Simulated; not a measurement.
## ScAl2: relaxed-ion elastic tensor

Theory: DFT PBE, scalar-relativistic, plane waves, PAW. Plane waves to 420 eV; Γ-centred k mesh 10×10×10; Fermi-Dirac smearing of 0.15 eV. No spin polarisation.

Equilibrium structure at this level:
```
Sc Al
1.0
     0.00000    3.79487    3.79487
     3.79487    0.00000    3.79487
     3.79487    3.79487    0.00000
Sc Al
2 4
Direct
  0.00000 0.00000 0.00000
  0.25000 0.25000 0.25000
  0.62500 0.62500 0.62500
  0.12500 0.62500 0.62500
  0.62500 0.12500 0.62500
  0.62500 0.62500 0.12500
```

It was relaxed at this level from a Materials Project cell. In a metal, frequencies and elastic constants depend on the k mesh and the smearing, soft modes and shear constants most.

Task: Give the relaxed-ion elastic constants (GPa, Voigt order xx yy zz yz xz xy, on the Cartesian axes of the cell above).

Result:
C11 = 185.9, C12 = 38.0, C13 = 38.0, C22 = 185.9, C23 = 38.0, C33 = 185.9, C44 = 66.4, C55 = 66.4, C66 = 66.4 GPa; the others vanish.

Task: Is the crystal stable against homogeneous strain?

Result: Yes: the least eigenvalue of the tensor is 66.4 GPa.

Task: And the moduli of a polycrystal (Hill averages)?

Result: B = 87 GPa, G = 69 GPa, E = 164 GPa, ν = 0.19.

Timing: the PBE elastic-constant run behind this (6 atoms in its input) took 1.9 min (wall time) on one thread of Intel Xeon 6975P-C (Granite Rapids), with a peak memory of 0.73 GiB. The command was `dft run input.yaml --threads 1 --pin off --max-ram 2560MiB --backend cpu --events-out ev --progress --plain --runs-dir out`. The host was shared, and the program was a development build.
